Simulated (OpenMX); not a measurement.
# InSe (P1) in OpenMX: convergence with VNA

Aim: find how far VNA must go before the results for InSe settle, at LDA. This setting moves, with any that are tied to it; all else stays.

Everything below comes from runs of OpenMX 3.8.5. Logs are shortened: lines on timing, memory, paths and dates and some standing lists are left out, and cuts for length are marked.

## 1. The cell of the first run

The typed cell holds 4 atoms: a = 8.750 Å, b = 8.750 Å, c = 8.750 Å, α = 26.43°, β = 26.43°, γ = 26.43°.

The cell isn't the ideal one: atoms moved at random, drawn with an rms of 0.05 Å.

## 2. With VNA 1 3

The input, InSe.dat:

```
System.CurrrentDirectory             ./
System.Name                          InSe
DATA.PATH                            ./DFT_DATA13
level.of.stdout                      1
level.of.fileout                     0
Species.Number                       2
<Definition.of.Atomic.Species
  In  In7.0-s3p2d1           In_CA13
  Se  Se7.0-s3p2d1           Se_CA13
Definition.of.Atomic.Species>

Atoms.Number                         4
Atoms.SpeciesAndCoordinates.Unit     Ang
<Atoms.SpeciesAndCoordinates
    1  In   -0.0181080000   -0.0027943753   22.5223510000   6.500  6.500
    2  In    0.0585440000   -0.0248122052   -0.0037389200   6.500  6.500
    3  Se   -0.0148460000    0.0428082131    4.3075059200   3.000  3.000
    4  Se    0.0073380000   -0.0173724696    9.7400469600   3.000  3.000
Atoms.SpeciesAndCoordinates>

Atoms.UnitVectors.Unit               Ang
<Atoms.UnitVectors
     2.0000000000    1.1547005384    8.4400000000
    -2.0000000000    1.1547005384    8.4400000000
     0.0000000000   -2.3094010768    8.4400000000
Atoms.UnitVectors>

scf.XcType                           LDA
scf.SpinPolarization                 off
scf.ElectronicTemperature            580.226
scf.energycutoff                     500.0
scf.maxIter                          100
scf.EigenvalueSolver                 band
scf.Kgrid                            7 7 7
scf.Mixing.Type                      rmm-diisk
scf.Init.Mixing.Weight               0.05
scf.Min.Mixing.Weight                0.001
scf.Max.Mixing.Weight                0.3
scf.Mixing.History                   25
scf.Mixing.StartPulay                8
scf.criterion                        1.0e-8
scf.stress.tensor                    on
MD.Type                              nomd
scf.BufferL.VNA                      1
scf.RadialF.VNA                      3
```

Potentials or basis: OpenMX 2013 LDA set, In7.0-s3p2d1, Se7.0-s3p2d1, grid cutoff 500 Ry.

Started as:

```sh
$ openmx InSe.dat -nt 1 > InSe.std
```

It took 49 s on 1 thread of Arm Neoverse V2, shared host; peak memory 0.49 GiB.

What came out:

```yaml
Free_energy: -3677.6246 eV
Pressure: -0.7 GPa
Largest_force: 0.402 eV/Å
Band_gap_on_the_k_mesh: 0.78 eV, indirect (least direct gap 0.81 eV)
Mulliken_charges: In +0.36, +0.37; Se -0.36, -0.37 e
```

## 3. With VNA 2 4

Edit InSe.dat of step 2 so:

```diff
@@ -43,3 +43,3 @@
 MD.Type                              nomd
-scf.BufferL.VNA                      1
-scf.RadialF.VNA                      3
+scf.BufferL.VNA                      2
+scf.RadialF.VNA                      4
```

Potentials or basis: OpenMX 2013 LDA set, In7.0-s3p2d1, Se7.0-s3p2d1, grid cutoff 500 Ry.

Started as:

```sh
$ openmx InSe.dat -nt 1 > InSe.std
```

Run time: 51 s. Hardware: 1 thread of Arm Neoverse V2, shared host; peak memory 0.5 GiB.

What came out:

```
Free energy            : -3677.5512 eV
Pressure               : -0.6 GPa
Largest force          : 0.398 eV/Å
Band gap on the k mesh : 0.68 eV, indirect (least direct gap 0.73 eV)
Mulliken charges       : In +0.37, +0.38; Se -0.37, -0.38 e
```

## 4. With VNA 3 6

Edit InSe.dat of step 3 so:

```diff
@@ -43,3 +43,3 @@
 MD.Type                              nomd
-scf.BufferL.VNA                      2
-scf.RadialF.VNA                      4
+scf.BufferL.VNA                      3
+scf.RadialF.VNA                      6
```

Started as:

```sh
$ openmx InSe.dat -nt 1 > InSe.std
```

Run time: 50 s. Hardware: 1 thread of Arm Neoverse V2, shared host; peak memory 0.56 GiB.

Results:

```
Free energy            : -3677.5741 eV
Pressure               : -0.7 GPa
Largest force          : 0.388 eV/Å
Band gap on the k mesh : 0.70 eV, indirect (least direct gap 0.75 eV)
Mulliken charges       : In +0.37, +0.38; Se -0.37, -0.38 e
```

## 5. With VNA 4 8

Edit InSe.dat of step 4 so:

```diff
@@ -43,3 +43,3 @@
 MD.Type                              nomd
-scf.BufferL.VNA                      3
-scf.RadialF.VNA                      6
+scf.BufferL.VNA                      4
+scf.RadialF.VNA                      8
```

Started as:

```sh
$ openmx InSe.dat -nt 1 > InSe.std
```

Wall time 52 s (1 thread of Arm Neoverse V2, shared host); peak memory 0.57 GiB.

What came out:

```
Free energy            : -3677.5792 eV
Pressure               : -0.8 GPa
Largest force          : 0.392 eV/Å
Band gap on the k mesh : 0.70 eV, indirect (least direct gap 0.75 eV)
Mulliken charges       : In +0.37, +0.38; Se -0.37, -0.38 e
```

## 6. With VNA 5 10

Edit InSe.dat of step 5 so:

```diff
@@ -43,3 +43,3 @@
 MD.Type                              nomd
-scf.BufferL.VNA                      4
-scf.RadialF.VNA                      8
+scf.BufferL.VNA                      5
+scf.RadialF.VNA                      10
```

Potentials or basis: OpenMX 2013 LDA set, In7.0-s3p2d1, Se7.0-s3p2d1, grid cutoff 500 Ry.

Started as:

```sh
$ openmx InSe.dat -nt 1 > InSe.std
```

It took 53 s on 1 thread of Arm Neoverse V2, shared host; peak memory 0.53 GiB.

Results:

| Property | Result |
| --- | --- |
| Free energy | -3677.5759 eV |
| Pressure | -0.8 GPa |
| Largest force | 0.391 eV/Å |
| Band gap on the k mesh | 0.70 eV, indirect (least direct gap 0.75 eV) |
| Mulliken charges | In +0.37, +0.38; Se -0.37, -0.38 e |

## 7. With VNA 6 12

Edit InSe.dat of step 6 so:

```diff
@@ -43,3 +43,3 @@
 MD.Type                              nomd
-scf.BufferL.VNA                      5
-scf.RadialF.VNA                      10
+scf.BufferL.VNA                      6
+scf.RadialF.VNA                      12
```

Started as:

```sh
$ openmx InSe.dat -nt 1 > InSe.std
```

It took 55 s on 1 thread of Arm Neoverse V2, shared host; peak memory 0.6 GiB.

What came out:

| Quantity | Value |
| --- | --- |
| Free energy | -3677.5750 eV |
| Pressure | -0.8 GPa |
| Largest force | 0.391 eV/Å |
| Band gap on the k mesh | 0.70 eV, indirect (least direct gap 0.75 eV) |
| Mulliken charges | In +0.37, +0.38; Se -0.37, -0.38 e |

## 8. With VNA 6 16

Edit InSe.dat of step 7 so:

```diff
@@ -44,2 +44,2 @@
 scf.BufferL.VNA                      6
-scf.RadialF.VNA                      12
+scf.RadialF.VNA                      16
```

Potentials or basis: OpenMX 2013 LDA set, In7.0-s3p2d1, Se7.0-s3p2d1, grid cutoff 500 Ry.

Started as:

```sh
$ openmx InSe.dat -nt 1 > InSe.std
```

InSe.out:

```text
Required cutoff energy (Ryd) for 3D-grids = 500.0000
      Used cutoff energy (Ryd) for 3D-grids = 475.1161, 475.1161, 475.1161
  Num. of grids of a-, b-, and c-axes = 45, 45, 45

  Num.Grid1.    45
  Num.Grid2.    45
  Num.Grid3.    45

  Cell_Volume =    789.204527977463 (Bohr^3)
  GridVol     =      0.008660680691 (Bohr^3)
  Cell vectors (bohr) of the grid cell (gtv)
    gtv_a =  0.083987821715,  0.048490391476,  0.354428607636
    gtv_b = -0.083987821715,  0.048490391476,  0.354428607636
    gtv_c =  0.000000000000, -0.096980782953,  0.354428607636
    |gtv_a| =  0.367457358305
    |gtv_b| =  0.367457358305
    |gtv_c| =  0.367457358305

***********************************************************

***********************************************************
                  SCF history at MD= 1
***********************************************************

   SCF=   1  NormRD=  1.000000000000  Uele= -20.100279622695
   SCF=   2  NormRD=  0.624313445529  Uele= -20.193705011052
   SCF=   3  NormRD=  0.517889310200  Uele= -20.290396293941
   SCF=   4  NormRD=  0.272831706507  Uele= -20.546815778909
   SCF=   5  NormRD=  0.171202418504  Uele= -20.664803904922
   SCF=   6  NormRD=  0.114424919503  Uele= -20.721160027984
   SCF=   7  NormRD=  0.077964509163  Uele= -20.755894605220
   SCF=   8  NormRD=  0.053713585135  Uele= -20.777614804951
   SCF=   9  NormRD=  0.003268359566  Uele= -20.816421504761
   SCF=  10  NormRD=  0.005220263213  Uele= -20.809642189371
   SCF=  11  NormRD=  0.000643264684  Uele= -20.813139227664
   SCF=  12  NormRD=  0.000166031027  Uele= -20.812685351400
   SCF=  13  NormRD=  0.000078397809  Uele= -20.812738360937
   SCF=  14  NormRD=  0.000016375393  Uele= -20.812741072262
   SCF=  15  NormRD=  0.000004448915  Uele= -20.812728708323
   SCF=  16  NormRD=  0.000000270698  Uele= -20.812728154841
   SCF=  17  NormRD=  0.000000039430  Uele= -20.812728457124
   SCF=  18  NormRD=  0.000000005867  Uele= -20.812728474696
   SCF=  19  NormRD=  0.000000001122  Uele= -20.812728475073

***********************************************************
        Total energy (Hartree) at MD = 1
***********************************************************

  Uele.        -20.812728475073

  Ukin.         96.210933185715
  UH0.       -1146.731651174966
  UH1.           0.017259945659
  Una.         -80.081703242268
  Unl.         -10.526973436326
  Uxc0.        -11.495387379631
  Uxc1.        -11.495387379631
  Ucore.      1028.954517932212
  Uhub.          0.000000000000
  Ucs.           0.000000000000
  Uzs.           0.000000000000
  Uzo.           0.000000000000
  Uef.           0.000000000000
  UvdW           0.000000000000
  Utot.       -135.148391549234

  Note:
[... 19 lines left out ...]
  (see also PRB 72, 045121(2005) for the energy contributions)

  Chemical potential (Hartree)      -0.167042904750

***********************************************************
           Eigenvalues (Hartree) of SCF KS-eq.
***********************************************************

   Chemical Potential (Hatree) =  -0.16704290474991
   Number of States            =  38.00000000000005
   Eigenvalues
              Up-spin           Down-spin

   kloop=0
   k1=  -0.42857 k2=  -0.42857 k3=  -0.42857

    1   -0.71876336535039  -0.71876336535039
    2   -0.71169129970295  -0.71169129970295
    3   -0.71070757999093  -0.71070757999093
    4   -0.70754478300080  -0.70754478300080
    5   -0.70713230307503  -0.70713230307503
    6   -0.70601594747750  -0.70601594747750
[... 47 lines left out ...]
   24    0.01073483941196   0.01073483941196
   25    0.04641407797865   0.04641407797865
   [... 31 higher levels ...]

   [... 169 further k-points ...]

   kloop=171
   k1=   0.00000 k2=  -0.00000 k3=   0.00000

    1   -0.71875546054153  -0.71875546054153
    2   -0.71168927888640  -0.71168927888640
    3   -0.71069523418779  -0.71069523418779
    4   -0.70754156258541  -0.70754156258541
    5   -0.70711726619426  -0.70711726619426
    6   -0.70602088891617  -0.70602088891617
[... 17 lines left out ...]
   24    0.01722937707229   0.01722937707229
   25    0.02442450298033   0.02442450298033
   [... 31 higher levels ...]

***********************************************************
                   Mulliken populations
***********************************************************

  Total spin moment (muB)   0.000000000

                    Up spin      Down spin     Sum           Diff
      1   In      6.313830229  6.313830229  12.627660459   0.000000000
      2   In      6.309965405  6.309965405  12.619930811   0.000000000
      3   Se      3.184942717  3.184942717   6.369885434   0.000000000
      4   Se      3.191261648  3.191261648   6.382523296   0.000000000

 Sum of MulP: up   =    19.00000 down          =    19.00000
              total=    38.00000 ideal(neutral)=    38.00000

  Decomposed Mulliken populations

    1   In          Up spin      Down spin     Sum           Diff
            multiple
  s           0    0.686556217  0.686556217   1.373112434   0.000000000
   sum over m      0.686556217  0.686556217   1.373112434   0.000000000
  s           1   -0.001241066 -0.001241066  -0.002482133   0.000000000
   sum over m     -0.001241066 -0.001241066  -0.002482133   0.000000000
  s           2   -0.001132334 -0.001132334  -0.002264668   0.000000000
   sum over m     -0.001132334 -0.001132334  -0.002264668   0.000000000
   sum over m+mul  0.684182816  0.684182816   1.368365633   0.000000000
  px          0    0.205315403  0.205315403   0.410630806   0.000000000
  py          0    0.204891800  0.204891800   0.409783599   0.000000000
  pz          0    0.260501741  0.260501741   0.521003482   0.000000000
   sum over m      0.670708944  0.670708944   1.341417887   0.000000000
  px          1   -0.008833586 -0.008833586  -0.017667173   0.000000000
  py          1   -0.009483758 -0.009483758  -0.018967515   0.000000000
  pz          1   -0.011354288 -0.011354288  -0.022708576   0.000000000
   sum over m     -0.029671632 -0.029671632  -0.059343263   0.000000000
   sum over m+mul  0.641037312  0.641037312   1.282074624   0.000000000
  d3z^2-r^2   0    0.997559254  0.997559254   1.995118508   0.000000000
  dx^2-y^2    0    0.997873588  0.997873588   1.995747176   0.000000000
  dxy         0    0.997890440  0.997890440   1.995780880   0.000000000
[... 66 lines left out ...]
  px          0    0.700214093  0.700214093   1.400428185   0.000000000
  py          0    0.701715292  0.701715292   1.403430583   0.000000000
  pz          0    0.750749793  0.750749793   1.501499586   0.000000000
   sum over m      2.152679177  2.152679177   4.305358354   0.000000000
  px          1   -0.000832326 -0.000832326  -0.001664653   0.000000000
  py          1   -0.000741885 -0.000741885  -0.001483769   0.000000000
  pz          1   -0.000368673 -0.000368673  -0.000737346   0.000000000
   sum over m     -0.001942884 -0.001942884  -0.003885768   0.000000000
   sum over m+mul  2.150736293  2.150736293   4.301472586   0.000000000
  d3z^2-r^2   0    0.009421383  0.009421383   0.018842765   0.000000000
  dx^2-y^2    0    0.010821221  0.010821221   0.021642442   0.000000000
  dxy         0    0.010916123  0.010916123   0.021832246   0.000000000
  dxz         0    0.015667074  0.015667074   0.031334149   0.000000000
  dyz         0    0.015903592  0.015903592   0.031807184   0.000000000
   sum over m      0.062729393  0.062729393   0.125458786   0.000000000
   sum over m+mul  0.062729393  0.062729393   0.125458786   0.000000000

***********************************************************
       xyz-coordinates (Ang) and forces (Hartree/Bohr)
***********************************************************

<coordinates.forces
  4
    1    In    -0.01811  -0.00279  22.52235   0.000164026745  0.004487496481 -0.000474595216
    2    In     0.05854  -0.02481  -0.00374  -0.005597667124  0.001216071441 -0.005012155457
    3    Se    -0.01485   0.04281   4.30751   0.000042529006 -0.004761935957  0.000312743446
    4    Se     0.00734  -0.01737   9.74005   0.005450935461 -0.000838788315  0.004303495634
coordinates.forces>

***********************************************************
       Fractional coordinates of the final structure
***********************************************************

     1     In     0.88457800000042   0.89363200000042   0.89031499999915
     2     In     0.01090699999555   0.98163499999555   0.00701500000891
     3     Se     0.17259000000576   0.18001300000576   0.15776499998848
     4     Se     0.38400500000003   0.38033600000003   0.38969299999993
```

InSe.std:

```text
*******************************************************
 Welcome to OpenMX   Ver. 3.8.5
 Copyright (C), 2002-2014, T. Ozaki
 OpenMX comes with ABSOLUTELY NO WARRANTY.
 This is free software, and you are welcome to
 redistribute it under the constitution of the GNU-GPL.
*******************************************************
[... 230 lines left out ...]
  Uzs   =       0.000000000000
  Uzo   =       0.000000000000
  Uef   =       0.000000000000
  UvdW  =       0.000000000000
  Utot  =    -135.148391549234

*******************************************************
             MD or geometry opt. at MD = 1
*******************************************************

outputting data on grids to files...

The calculation was normally finished.
```

Wall time 58 s (1 thread of Arm Neoverse V2, shared host); peak memory 0.67 GiB.

What came out:

```yaml
Free_energy: -3677.5751 eV
Pressure: -0.8 GPa
Largest_force: 0.391 eV/Å
Band_gap_on_the_k_mesh: 0.70 eV, indirect (least direct gap 0.75 eV)
Mulliken_charges: In +0.37, +0.38; Se -0.37, -0.38 e
```

## 9. Summary

| VNA | energy less the tightest run, at zero smearing (meV/atom) | pressure (GPa) | largest force (eV/Å) | gap on the mesh (eV) | SCF cycles | CPU time (s) | peak memory (GiB) |
| --- | --- | --- | --- | --- | --- | --- | --- |
| 1 3 | -12.37 | -0.75 | 0.402 | 0.779 | 19 | 49 | 0.49 |
| 2 4 | 5.98 | -0.63 | 0.398 | 0.676 | 19 | 50 | 0.5 |
| 3 6 | 0.25 | -0.73 | 0.388 | 0.703 | 19 | 50 | 0.56 |
| 4 8 | -1.03 | -0.77 | 0.392 | 0.704 | 19 | 52 | 0.57 |
| 5 10 | -0.21 | -0.77 | 0.391 | 0.702 | 19 | 53 | 0.53 |
| 6 12 | 0.02 | -0.77 | 0.391 | 0.701 | 19 | 55 | 0.6 |
| 6 16 | 0.00 | -0.76 | 0.391 | 0.700 | 19 | 58 | 0.67 |

Against the tightest run, the energy stays within 1 meV/atom from 5 10 on; the pressure stays within 0.1 GPa from 3 6 on; the largest force stays within 0.005 eV/Å from 3 6 on; the gap on the mesh stays within 0.01 eV from 3 6 on. The tightest run that finished is the yardstick and may itself not be fully converged.

Caveats: spin-orbit coupling is left out, which moves the levels of the heavy elements; an odd mesh through Γ misses points on the zone boundary, where band edges often lie; the basis of atomic orbitals isn't converged, which shifts pressures, moduli and gaps.
